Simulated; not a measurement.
The system is LiBr.

```
Br Li
1.0
     0.00000    2.75065    2.75065
     2.75065    0.00000    2.75065
     2.75065    2.75065    0.00000
Br Li
1 1
Direct
  0.50000 0.50000 0.50000
  0.00000 0.00000 0.00000
```

```yaml
Program: an electronic-structure code
Task: single point
Functional: PBE
Potentials_or_basis: all-electron LAPW, scalar-relativistic
Cutoff: 142 eV (chosen from the basis error)
Basis_error_allowed: 0.001 eV/atom
k_mesh: 8 × 8 × 8
Occupations: fermi-dirac, width 0.05 eV
Spin: no spin polarisation
```

On this cell: pressure 0.1 GPa; largest force zero by symmetry; band gap on the k mesh 4.94 eV, direct.

The same run follows on a disturbed copy (atoms moved at random, drawn with an rms of 0.05 Å):

```
Br Li
1.0
     0.00000    2.75065    2.75065
     2.75065    0.00000    2.75065
     2.75065    2.75065    0.00000
Br Li
1 1
Cartesian
  2.8055 2.7223 2.7286
  -0.0218 0.0482 0.0323
```

**Question.** What changes?

**Answer.** The energy moves by +1.8 meV/atom; pressure 0.3 GPa; largest force 0.060 eV/Å; band gap on the k mesh 4.93 eV, direct.

Forces in eV/Å, atoms in the order of the input:
```
Br  -0.039  0.038  0.026
Li   0.039 -0.038 -0.026
```

Stress tensor (GPa, compression positive):
```
0.28 0.00 0.00
0.00 0.28 0.00
0.00 0.00 0.20
```

Of two timed runs behind this (PBE single point; inputs of 2 atoms), the shorter needed 3.3 s of wall time and the longer 31 s, on one thread of Intel Xeon Platinum 8375C (Ice Lake). Launch command: `dft run input.yaml --threads 1 --pin off --max-ram 2560MiB --backend cpu --events-out ev --progress --plain --runs-dir out`. The hosts were shared, and the program was a development build.
